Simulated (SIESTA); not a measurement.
The system is Si2W.

```
W Si
1.0
    -1.60690    1.60690    3.91495
     1.60690   -1.60690    3.91495
     1.60690    1.60690   -3.91495
W Si
1 2
Direct
  0.00000 0.00000 0.00000
  0.66530 0.66530 0.00000
  0.33470 0.33470 0.00000
```

Base run:

| Property | Result |
| --- | --- |
| Program | SIESTA 5.4.2 |
| Functional | PBE |
| Potentials or basis | PseudoDojo 0.4 standard (PBE files) |
| Basis | DZP (energy shift 0.003 Ry; two zetas on semicore shells) |
| Grid cutoff | 800 Ry |
| Energy shift | 0.003 Ry |
| k mesh | 8 × 8 × 8 |
| Occupations | fermi-dirac, width 0.05 eV |
| Spin | no spin polarisation |

Its results: band gap on the k mesh none (metal or under the smearing width); pressure 4.5 GPa; largest force 0.110 eV/Å.

Task: The run is repeated on the same cell with these changes: functional from PBE to vdW-DF. What comes out?

Result: Band gap on the k mesh none (metal or under the smearing width); pressure 11.4 GPa; largest force 0.077 eV/Å.

Caveats: short orbitals over semicore shells can move pressures by several GPa; the basis of atomic orbitals isn't converged, which shifts pressures, moduli and gaps; the potentials were made for another functional, which shifts forces and pressure (some runs).

Wall time of the runs with 3 atoms in the input: PBE single point, 95 s; vdW-DF single point, 2.1 min. They ran on one thread of Intel Xeon 6975P-C (Granite Rapids). Launch command: `siesta Si2W.fdf > Si2W.out 2>&1`. The times give a sense of scale, and aren't a controlled comparison. The hosts were shared, so the times are rough.
